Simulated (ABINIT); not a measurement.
A run of ABINIT 10.8.3 (patched build) is set up as follows.

File run.abi:

```
ndtset 7
getwfk -1
scalecart1 3*0.9795861087
scalecart2 3*0.9864848297
scalecart3 3*0.9932883884
scalecart4 3*1.0000000000
scalecart5 3*1.0066227096
scalecart6 3*1.0131594038
scalecart7 3*1.0196128224

pp_dirpath "./"
pseudos "As.GGA_PBE-JTH.xml, Ge.GGA_PBE-JTH.xml"

acell 3*1.0 Angstrom
rprim
    -1.8665950000     1.8665950000     3.0290370000
     1.8665950000    -1.8665950000     3.0290370000
     1.8665950000     1.8665950000    -3.0290370000
ntypat 2
znucl 33 32
natom 2
typat 1 2
xred
     0.4159460000     0.4159460000     0.0000000000
     0.9980540000     0.9980540000     0.0000000000

ecut 20.0
pawecutdg 40.0

kptopt 1
ngkpt 10 10 10
nshiftk 1
shiftk 0.0 0.0 0.0

ixc 11

nband 19
occopt 3
tsmear 0.00183747

nstep 100
tolvrs 1.0e-9

iomode 3
prtwf 1
prtden 0
prteig 0
prtebands 0
enunit 1
```

Potentials or basis: JTH PAW PBE v2.0.

The run is started by

```console
$ abinit run.abi > log 2>&1
```

**Question.** What does it give for the bulk modulus at fixed shape and positions?

**Answer.** 69 GPa.

**Question.** Predict the pressure derivative of the bulk modulus.

**Answer.** 4.8.

**Question.** What does it give for the equilibrium volume?

**Answer.** 21.12 Å³/atom.

Energy against volume, from the lowest point:
```tsv
volume (Å³/atom)	energy (meV/atom)
19.841	18.58
20.263	8.00
20.685	1.95
21.107	0.00
21.530	1.67
21.952	6.56
22.374	14.33
```

Caveat: the cutoff is too short for stress, so the log's stress isn't used; pressures at fixed basis lie under the slope of the energies; the cell was scaled at fixed shape and fractional positions, which overstates the stiffness of a crystal with free parameters, most of all of layers and chains.

Cost: the PBE equation of state behind this (2 atoms in its input) took 5.4 min on one thread of Intel Xeon 6975P-C (Granite Rapids). The host was shared, so the time is rough.
